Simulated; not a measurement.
Zone-centre modes in PbF₄

Theory: DFT PBEsol, scalar-relativistic, plane waves, PAW. The runs took a 420 eV cutoff, a Γ-centred 6×6×6 mesh and Gaussian smearing (0.05 eV). Spin–orbit coupling is left out, which can shift energies with elements as heavy as these. No spin polarisation.

Reference structure (relaxed at this level; it needn't be the usual structure):

```xyz
10
Lattice="2.1583 -2.1583 -4.1599 2.1583 -2.1583 4.1599 -4.3166 -4.3166 0.0000" Properties=species:S:1:pos:R:3 pbc="T T T"
Pb    0.0000   -4.3166    0.0000
Pb    0.0000    0.0000    0.0000
F     2.1583   -2.1583   -2.1872
F     0.0000   -4.3166    1.9727
F     2.1583   -2.1583    2.1872
F     0.0000   -4.3166   -1.9727
F     0.0000   -2.1583    0.0000
F     0.0000   -6.4749    0.0000
F     2.1583   -4.3166    0.0000
F    -2.1583   -4.3166    0.0000
```

The cell holds layers and no dispersion correction was added, so their binding is poorly described.

Harmonic modes by finite displacements of 0.02 Å, without the LO–TO term. The cell doubles the primitive one, so its zone centre also holds the primitive cell's point q = (0, 0, 1/2).

(1) At this geometry, is the structure stable against these modes?

(2) List the wavenumbers in cm⁻¹.

Results:

(1) Yes: no mode is imaginary beyond 10 cm⁻¹, and only the three translations lie near zero.

(2) 0, 0, 0, 41, 55, 63, 66, 106, 106, 115, 115, 120, 131, 148, 152, 156, 156, 160, 161, 185, 203, 209, 397, 442, 442, 471, 523, 555, 588, 592.

Cost: 1 run of about 8.5 core-minutes, on Arm Neoverse V2 (shared hosts).